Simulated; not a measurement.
# TaSe2: the effect of Hubbard term

TaSe2:

```
CELL_PARAMETERS angstrom
3.50985 0.00000 0.00000
-1.75492 3.03962 0.00000
0.00000 0.00000 6.59960
ATOMIC_POSITIONS crystal
Ta 0.00000 0.00000 0.00000
Se 0.33333 0.66667 0.24661
Se 0.66667 0.33333 0.75339
```

The cell is a database's computed one.

Alike in all runs:

```yaml
Program: an electronic-structure code
Task: density of states
Functional: PBEsol
Potentials_or_basis: all-electron LAPW, scalar-relativistic
Cutoff: 271 eV (chosen from the basis error)
Basis_error_allowed: 0.002 eV/atom
k_mesh: 9 × 9 × 4
Occupations: fermi-dirac, width 0.05 eV
Spin: no spin polarisation
```

```tsv
Hubbard term	pressure (GPa)	largest force (eV/Å)
none	-2.6	0.03
Ta d U = 2 eV	?	?
Ta d U = 4 eV	-0.8	0.11
Ta d U = 6 eV	0.3	0.13
Ta d U = 8 eV	2.2	0.12
```

What does the run with Hubbard term Ta d U = 2 eV give?

Pressure -1.7 GPa; largest force 0.07 eV/Å.

Worked out: A parabola through the other rows of the pressure, of slope 0.418 GPa per eV there, gives -1.9 GPa, against the run's -1.7. A parabola through the other rows of the largest force, of slope 0.0208 eV/Å per eV there, gives 0.08 eV/Å, against the run's 0.07.

Caveats: this functional lacks dispersion, which binds the layers, so the pressure and a relaxed spacing across them are unreliable; U is the effective U less J, on atomic orbitals that reach past the spheres (some runs); U without spin polarisation on a metal has little footing (some runs).

Timing: 5 timed runs behind this (inputs of 3 atoms) took 44 to 82 s of wall time each (median 47 s), on 2 threads of Intel Xeon at 2.5 GHz (Skylake/Cascade Lake). Launch command: `dft run input.yaml --threads 2 --pin off --max-ram 8192MiB --backend cpu --events-out ev --progress --plain --runs-dir out`. The hosts were shared with other jobs. The program was a development build.
